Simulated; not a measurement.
This FePt structure is the end of a relaxation. The cell was found from a structure generator's guess, not taken from experiment.

The calculation used DFT PBE, scalar-relativistic, plane waves, PAW. Cutoff 420 eV, Γ-centred mesh, Gaussian smearing, collinear spin.

```cif
data_structure
_symmetry_space_group_name_H-M 'P 1'
_symmetry_Int_Tables_number 1
_cell_length_a 2.7292
_cell_length_b 2.7292
_cell_length_c 4.3708
_cell_angle_alpha 90.000
_cell_angle_beta 90.000
_cell_angle_gamma 120.000
_cell_volume 28.19
loop_
_atom_site_label
_atom_site_type_symbol
_atom_site_fract_x
_atom_site_fract_y
_atom_site_fract_z
_atom_site_occupancy
Fe1 Fe 0.66667 0.33333 0.50000 1
Pt1 Pt 0.00000 0.00000 0.00000 1
```

The zero of energy is the elements' standard structures at the same level; no fitted shifts are applied.

Question: Find its symmetry and describe it.

Answer: P-6m2 (No. 187), with Fe and Pt ordered on hcp sites. Conventional cell: a = 2.729 Å, c = 4.371 Å. Around Fe lie 6 Pt at 2.69 Å and 6 Fe at 2.73 Å; around Pt lie 6 Fe at 2.69 Å and 6 Pt at 2.73 Å.

Question: How far does it lie from the elements in energy?

Answer: −0.11 eV/atom.

Question: Is it a metal?

Answer: Yes, bands cross the Fermi level on the 24×24×12 mesh.

Question: Which magnetic moments does it keep?

Answer: 1.58 μB per atom net, the space between the atoms included; by site: Fe 2.9; Pt 0.3 μB.

Question: From what recipe could a structure generator have reached it?

Answer: One such recipe: species swapped into a database cell of WC (P-6m2, No. 187). Other recipes can lead to the same cell.

The last run used collinear spin, a 24×24×12 mesh (in the run's order of axes) for its 2-atom cell and Gaussian smearing of 0.10 eV. These runs have no spin–orbit coupling, which can matter for Pt. The magnetic state reached may not be the lowest. A structure relaxed within its symmetry needn't be a true minimum. Another cell of FePt relaxed alike, in P4/mmm (a cell as deposited in COD), lies 121 meV/atom lower, so this cell isn't the stable form at this level.

Wall times with 2 atoms in the input, where recorded: PBE single point, 4.8 s; PBE cell relaxation (3 runs), 82 s to 4.5 min each. They ran on one thread of Arm Neoverse V2. Launch command: `dft run input.yaml --threads 1 --pin off --max-ram 2560MiB --backend cpu --events-out ev --progress --plain --runs-dir out`. Each time covers all that its run computed. The hosts were shared, and the program was a development build.
